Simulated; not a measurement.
## Calculated with an electronic-structure code: Al2ZnSe4, settings compared

Input:

```yaml
crystal:
  lattice:
    - [0.0, 5.453474, 0.0]
    - [5.453474, 0.0, 0.0]
    - [2.726737, 2.726737, -5.400951]
  atoms:
    - { symbol: Zn, position: [0.0, 0.0, 0.0] }
    - { symbol: Al, position: [0.75, 0.25, 0.5] }
    - { symbol: Se, position: [0.38, 0.39, 0.74] }
    - { symbol: Se, position: [0.61, 0.12, 0.26] }
    - { symbol: Se, position: [0.88, 0.87, 0.74] }
    - { symbol: Se, position: [0.13, 0.62, 0.26] }
    - { symbol: Al, position: [0.5, 0.5, 0.0] }
  symmetry: { tolerance: 0.0003 }
kpoints:
  mp_grid: { grid: [4, 4, 4], shift: [0, 0, 0] }
magnetization:
  spin_polarized: false
scf:
  occupations: { method: fermi_dirac }
hamiltonian:
  pseudopotentials: { kind: paw }
  xc: pbe
basis:
  ecutwfc: 420
output:
  forces: true
  stress: true
  eigenvalues: true
```

Run with:

```bash
dft run input.yaml --threads 1 --pin off --max-ram 2560MiB --backend cpu --events-out ev --progress --plain --runs-dir out
```

Origin of the cell: a database entry, scaled a little.

The smearing width isn't typed, so it takes its default of 0.1 eV.

Output of this run (shortened):

```
Pseudopotentials: kind: paw
Pseudopotential: Zn, paw, valence charge 12, recommended cutoff 420 eV (normal), Zn.paw
Pseudopotential: Al, paw, valence charge 3, recommended cutoff 420 eV (normal), Al.paw
Pseudopotential: Se, paw, valence charge 16, recommended cutoff 420 eV (normal), Se.paw
Functional definition: PBE
  exchange = pbe_x(kappa = kappa, mu = beta*pi^2/3)
  correlation = pbe_c(beta = beta)
Crystal: 7 atoms, lattice volume = 160.626 Å³
Basis set: ecut = 420 eV, 3091 PW (Γ), exchange–correlation on 80×80×90 points (8 copies of the dense FFT grid, shifted against one another)
Bands: 50, of which v1, the nominal top of the filled ones, is band 41 counted from 1 (40 counted from 0)
Symmetry: 4 space group operations
Space group: I-4 (ITA 82), of the structure as read, at distance tolerance 1.6e-3 Å
[… 7 lines left out …]
Initial density: superposition of atomic densities (neutral atoms: chi_scale 0, normalization atom), corrected by the library's trained network
Functional: x = pbe(κ = 0.804, μ = 0.219515), c = pbe(β = 0.066725)
SCF iter   1: F=—  HF=-26275.923704 eV  Δρ=6.75e-4  dr2=5.01e-4
SCF iter   2: F=—  HF=-26275.924059 eV  Δρ=3.99e-4  dr2=1.95e-4
SCF iter   3: F=—  HF=-26275.924170 eV  Δρ=1.99e-4  dr2=4.39e-5
SCF iter   4: F=—  HF=-26275.924256 eV  Δρ=5.39e-5  dr2=5.10e-6
SCF iter   5: F=—  HF=-26275.924258 eV  Δρ=5.19e-5  dr2=2.96e-6
SCF iter   6: F=—  HF=-26275.924257 eV  Δρ=1.37e-5  dr2=3.58e-7
SCF iter   7: F=-26275.924257 eV  HF=-26275.924257 eV  Δρ=2.65e-6  dr2=1.39e-8
SCF 1 converged in 7 iterations: F = -26275.924257 eV  dr2 = 1.39e-8
SCF converged after 7 iterations
Free energy (F): -26275.924257 eV
Harris-Foulkes:  -26275.924257 eV  (|F-HF|=1.67e-8)
Internal energy: -26275.924256 eV  (E = F + TS)
E sigma→0 (E₀):  -26275.924257 eV
Entropy (-TS):   -0.000001 eV (-0.000 meV/atom)
Fermi energy:    7.613539 eV
--- Per-component energies (eV) ---
  E_band       = -1564.631885
  E_kinetic    = 659.555091
  E_local      = -12543.913985  (includes V_loc(G=0)·N_el)
  E_nonlocal   = -1750.622575
  E_hartree    = 6050.982456
  E_xc         = -637.322688
  E_vxc        = -507.580334  (∫ρ·V_xc dr)
  E_paw        = -10405.714041  (= ΣΔE_a)
  E_vpaw       = 475.968626  (= ΣTr[D̂ρ^β])
  E_aug_tail   = -0.002728  (compensation charges beyond the density's cutoff)
  E_ewald      = -7648.885785
  E_smearing   = -0.000001  (= −TS)
  Σ components = -26275.924257   (vs F -26275.924257, Δ=0.00e0)
--- Forces (eV/Å), atoms counted from 1 ---
  atom   1  Zn    -0.000000    -0.000000     0.000000
  atom   2  Al     0.000000    -0.000000     0.000000
  atom   3  Se     0.295219    -0.421934     0.340230
  atom   4  Se    -0.421934    -0.295219    -0.340230
  atom   5  Se    -0.295219     0.421934     0.340230
  atom   6  Se     0.421934     0.295219    -0.340230
  atom   7  Al    -0.000000    -0.000000     0.000000
  max |Σ_I F_I| component: 5.55e-17 eV/Å
--- Stress (GPa, compression-positive) ---
        6.210515      -0.000003      -0.000000
        0.000003       6.210515       0.000000
       -0.000000       0.000000       5.774839
  P = ⅓ Tr σ = 6.0653 GPa (60.653 kbar)
```

The same input was run again with these changes:

1. `scf.occupations.width` default → 0.3; `kpoints.mp_grid.shift` [0, 0, 0] → [0.5, 0.5, 0.5]; `scf.initial_density.chi_scale` default → 0.3
2. `scf.n_extra_bands` default → 4; `basis.ecutrho_ratio` default → 12
3. `basis.ecutwfc` 420 → "250 eV"; `scf.algorithm` default → density_mixing
4. `scf.mixing.algorithm` default → broyden; `scf.mixing.beta` default → 0.5

```csv
run,end,SCF iterations,P (GPa),max force component (eV/Å),gap on mesh (eV),moment (μB),ΔE(σ→0) (meV/atom)
base,converged,7,6.07,0.422,2.55,–,0
1,converged,10,6.08,0.424,3.00,–,1.39
2,converged,7,6.07,0.422,2.55,–,0.01
3,converged,8,6.64,0.409,2.56,–,413.28
4,converged,7,6.07,0.422,2.55,–,0.00
```

Energies are compared only where functional, datasets, charge and starting cell are the same.

Not properties of the system: run 3 (too coarse or loose: `basis.ecutwfc` = "250 eV").

Run 1: the k mesh keeps only part of the crystal's symmetry; wide smearing.
Run 3: the cutoff lies below the datasets' advice.

The base run ran for 4.2 s on 1 thread of Intel(R) Xeon(R) 6975P-C (Granite Rapids), with other jobs on the host, peak memory 0.45 GiB, from the program's own first density.
